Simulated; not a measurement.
# EuGe2 (P-3m1): zero-pressure volume and bulk modulus with BLYP + D3(BJ)

An exercise on one series of results from a longer session: the logs are not shown, and one member is left open.

Computed with an electronic-structure code (DFT BLYP + D3(BJ) with U = 6 eV on Eu 4f, scalar-relativistic, plane waves, PAW, unless a step's input says otherwise).

3 further runs of the same task are left out: 1 that didn't finish, 2 set aside as unsound or not needed.

**The structure to begin with**

Symmetry: P-3m1, No. 164, trigonal system. The conventional cell has a = 4.125 Å, b = 4.125 Å, c = 4.790 Å, α = 90.00°, β = 90.00°, γ = 120.00°. Eu (site symmetry -3m) is surrounded by 6 Ge at 3.07 Å. Around Ge (site symmetry 3m) lie 3 Ge at 2.56 Å.

Structure file:

```cif
data_structure
_symmetry_space_group_name_H-M 'P-3m1'
_symmetry_Int_Tables_number 164
_cell_length_a 4.1249
_cell_length_b 4.1249
_cell_length_c 4.7899
_cell_angle_alpha 90.000
_cell_angle_beta 90.000
_cell_angle_gamma 120.000
_cell_volume 70.58
loop_
_atom_site_label
_atom_site_type_symbol
_atom_site_symmetry_multiplicity
_atom_site_Wyckoff_symbol
_atom_site_fract_x
_atom_site_fract_y
_atom_site_fract_z
_atom_site_occupancy
Eu1 Eu 1 a 0.00000 0.00000 0.00000 1
Ge1 Ge 2 d 0.66667 0.33333 0.59693 1
```

An earlier run on this cell at PBE+U (U_eff = 6 eV on Eu 4f) gave 3.09 GPa at 23.526 Å³/atom (6×6×6 mesh), metallic, moments in the atoms' spheres Eu 6.88 μB. The cell is compressed at this level.

The first run:

Contents of input.yaml:

```yaml
crystal:
  lattice:
    - [4.1248579836, -1.0e-10, 0.0]
    - [-2.0624289917, 3.5722318009, 0.0]
    - [0.0, 0.0, 4.7899114315]
  atoms:
    - { symbol: Eu, position: [0.0, 0.0, 0.0], spin: 7.57 }
    - { symbol: Ge, position: [0.6666666667, 0.3333333333, 0.5969315421] }
    - { symbol: Ge, position: [0.3333333333, 0.6666666667, 0.4030684579] }
basis:
  ecutwfc: 420
  ecutrho_ratio: 4
kpoints:
  mp_grid: { grid: [6, 6, 6] }
hamiltonian:
  xc: blyp
  dispersion: d3bj
  hubbard: { sites: [{ species: Eu, l: f, u_eff: 6.0 }] }
scf:
  occupations: { method: gaussian, width: 0.05 }
  lower_state_search: "off"
output:
  forces: true
  stress: true
  eigenvalues: true
  populations: true
magnetization:
  spin_polarized: true
relax:
  f_tol: 0.02
  max_steps: 40
  cell: { stress_tol: 0.2, fix: [volume] }
checkpoint:
  read: start.run
  write: ck
  compress: false
  write_wavefunctions: false
  write_every: 100000
```

start.run holds the state of a PBE+U run on this cell.

Run with:

```sh
> dft run input.yaml --threads 4 --pin off --max-ram 6144MiB --backend cpu --events-out ev --progress --plain --runs-dir out
```

Steps of the session up to this table: At the given cell; Stepping to 23.751 Å³/atom; Stepping to 24.190 Å³/atom; Volume × 0.98 of the new zero; Volume × 1.02 of the new zero; Volume × 0.96 of the new zero; Volume × 1.04 of the new zero.

One table of the session follows, with a row left open; its other results are not shown here.

It belongs to the step «Energy and pressure against volume». 

```
volume (Å³/atom)  energy (meV/atom)  pressure (GPa)
          23.223               6.35            2.18
          23.707               1.50            1.03
          24.190               0.00           -0.04
          24.674                  ?               ?
          25.158               5.89           -1.88
```

Q: Estimate the row for volume (Å³/atom) = 24.674 from the others.

Worked estimate for «energy (meV/atom)». A straight line through the neighbours (24.190, 0.00) and (25.158, 5.89) gives 0.00 + (5.89 − 0.00) × (24.674 − 24.190) / (25.158 − 24.190) = 2.94; a parabola fitted to 3 rows on both sides gives 1.46.

The run gave: energy (meV/atom): 1.56; pressure (GPa): -1.01. In «energy (meV/atom)» the line misses by +1.38 and the parabola by -0.10.

Limits of these values: Warnings in the runs' records: filled band counts differ across k points.

Timing: 8 of the runs behind this (inputs of 3 atoms) took 12 to 44 s of wall time each (median 15 s), on 4 threads of Arm Neoverse V1. For example: PBE+U fixed-volume relaxation, 44 s. The hosts were shared, and the program was a development build.
